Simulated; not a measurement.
## Na₂AlSi₃HO₉ — electric field gradients

The cell is a structure deposited in the COD, ions relaxed with PBE at fixed cell.

```
Na Al Si H O
1.0
     7.18137    0.00000    0.00000
     3.13969    6.53201    0.00000
     1.61506    0.85120    8.44819
Na Al Si H O
4 2 6 2 18
Direct
  0.39008 0.78513 0.94586
  0.60992 0.21487 0.05414
  0.23587 0.58347 0.55793
  0.76413 0.41653 0.44207
  0.04473 0.19521 0.14550
  0.95527 0.80479 0.85450
  0.19114 0.05725 0.63483
  0.80886 0.94275 0.36517
  0.41902 0.90632 0.30454
  0.58098 0.09368 0.69546
  0.11022 0.59657 0.18668
  0.88978 0.40343 0.81332
  0.41673 0.56595 0.25310
  0.58327 0.43405 0.74690
  0.13302 0.86671 0.70886
  0.86698 0.13329 0.29114
  0.47275 0.66778 0.35269
  0.52725 0.33222 0.64731
  0.99093 0.28293 0.64885
  0.00907 0.71707 0.35115
  0.30122 0.00351 0.14593
  0.69878 0.99649 0.85407
  0.01943 0.42636 0.20025
  0.98057 0.57364 0.79975
  0.36937 0.04705 0.73422
  0.63063 0.95295 0.26578
  0.04870 0.76736 0.03527
  0.95130 0.23264 0.96473
  0.36493 0.49490 0.18240
  0.63507 0.50510 0.81760
  0.27093 0.05117 0.44700
  0.72907 0.94883 0.55300
```

Atom numbers follow the list; atoms alike are taken as one site, whose name carries the number of the first.

The numbers come from a DFT calculation (PBE, plane waves and PAW, scalar-relativistic, 420 eV cutoff, Γ-centred 3×3×3 k-points, Fermi–Dirac smearing 0.02 eV).

V_zz is the principal component of the electric field gradient with the largest magnitude, η = (V_xx − V_yy)/V_zz and C_Q = eQV_zz/h.

Na-23: I = 3/2, Q = 104.0 mb; ²⁷Al: I = 5/2, Q = 146.6 mb; ²H: I = 1, Q = 2.858 mb; O-17: I = 5/2, Q = -25.58 mb. Nuclear quadrupole moments: year-2017 set (Pyykkö).

(1) Which values are expected at the nuclei?

Answers

(1) 

```json
{"site": "Na1", "atoms (order as listed)": "1, 2", "first shell": "6 O at 2.32–2.83 Å; also 1 O at 3.12 Å", "V_zz (10²¹ V/m²)": "-1.25", "η": "0.97", "C_Q (MHz)": "-3.14"}
{"site": "Na3", "atoms (order as listed)": "3, 4", "first shell": "5 O at 2.26–2.52 Å", "V_zz (10²¹ V/m²)": "1.15", "η": "0.64", "C_Q (MHz)": "2.89"}
{"site": "Al", "atoms (order as listed)": "5, 6", "first shell": "4 O at 1.74–1.77 Å", "V_zz (10²¹ V/m²)": "-0.83", "η": "0.76", "C_Q (MHz)": "-2.93"}
{"site": "Si7", "atoms (order as listed)": "7, 8", "first shell": "4 O at 1.61–1.65 Å", "V_zz (10²¹ V/m²)": "-1.49", "η": "0.36", "C_Q (MHz)": "–"}
{"site": "Si9", "atoms (order as listed)": "9, 10", "first shell": "4 O at 1.60–1.66 Å", "V_zz (10²¹ V/m²)": "-3.42", "η": "0.61", "C_Q (MHz)": "–"}
{"site": "Si11", "atoms (order as listed)": "11, 12", "first shell": "4 O at 1.61–1.67 Å", "V_zz (10²¹ V/m²)": "2.41", "η": "0.43", "C_Q (MHz)": "–"}
{"site": "H", "atoms (order as listed)": "13, 14", "first shell": "1 O at 1.07 Å; also 1 O at 1.43 Å", "V_zz (10²¹ V/m²)": "1.37", "η": "0.10", "C_Q (MHz)": "0.095"}
{"site": "O15", "atoms (order as listed)": "15, 16", "first shell": "1 Si at 1.61 Å, 1 Al at 1.77 Å, angle 141°; also 2 Na at 2.39–2.83 Å", "V_zz (10²¹ V/m²)": "6.50", "η": "0.32", "C_Q (MHz)": "-4.02"}
{"site": "O17", "atoms (order as listed)": "17, 18", "first shell": "1 Si at 1.60 Å, 2 Na at 2.26–2.41 Å; also 1 H at 1.43 Å", "V_zz (10²¹ V/m²)": "4.96", "η": "0.49", "C_Q (MHz)": "-3.07"}
{"site": "O19", "atoms (order as listed)": "19, 20", "first shell": "2 Si at 1.65–1.67 Å, angle 125°; also 2 Na at 2.43–3.27 Å", "V_zz (10²¹ V/m²)": "7.64", "η": "0.58", "C_Q (MHz)": "-4.72"}
{"site": "O21", "atoms (order as listed)": "21, 22", "first shell": "1 Si at 1.64 Å, 1 Al at 1.76 Å, angle 124°; also 2 Na at 2.35–3.12 Å", "V_zz (10²¹ V/m²)": "6.05", "η": "0.43", "C_Q (MHz)": "-3.74"}
{"site": "O23", "atoms (order as listed)": "23, 24", "first shell": "1 Si at 1.61 Å, 1 Al at 1.74 Å, angle 149°; also 1 Na at 2.52 Å", "V_zz (10²¹ V/m²)": "6.74", "η": "0.38", "C_Q (MHz)": "-4.17"}
{"site": "O25", "atoms (order as listed)": "25, 26", "first shell": "2 Si at 1.64–1.66 Å, angle 137°; also 1 Na at 2.38 Å", "V_zz (10²¹ V/m²)": "8.42", "η": "0.40", "C_Q (MHz)": "-5.21"}
{"site": "O27", "atoms (order as listed)": "27, 28", "first shell": "1 Si at 1.62 Å, 1 Al at 1.75 Å, angle 140°; also 1 Na at 2.48 Å", "V_zz (10²¹ V/m²)": "6.48", "η": "0.17", "C_Q (MHz)": "-4.01"}
{"site": "O29", "atoms (order as listed)": "29, 30", "first shell": "1 H at 1.07 Å, 1 Si at 1.65 Å, angle 113°; also 3 Na at 2.32–3.30 Å", "V_zz (10²¹ V/m²)": "8.12", "η": "0.79", "C_Q (MHz)": "-5.02"}
{"site": "O31", "atoms (order as listed)": "31, 32", "first shell": "2 Si at 1.62–1.65 Å, angle 146°; also 1 Al at 3.12 Å", "V_zz (10²¹ V/m²)": "9.02", "η": "0.15", "C_Q (MHz)": "-5.58"}
```

At O15, O19, O21, O23, O25 and O27 and others V_zz runs parallel to the line that joins its two neighbours (within 12°) in each case. At H V_zz points along its bond to O (within 3°).

Si has no stable isotope with a ground-state quadrupole moment in the table, so no C_Q is given.

Where η is near 1 the sign of V_zz means little.

The run behind this (32 atoms in its input) needed 5.3 min (wall time) on one thread of Arm Neoverse V1. The command was `dft run input.yaml --threads 1 --pin off --max-ram 3072MiB --backend cpu --events-out ev --progress --plain --runs-dir out`. The host was shared with other jobs. The program was a development build.
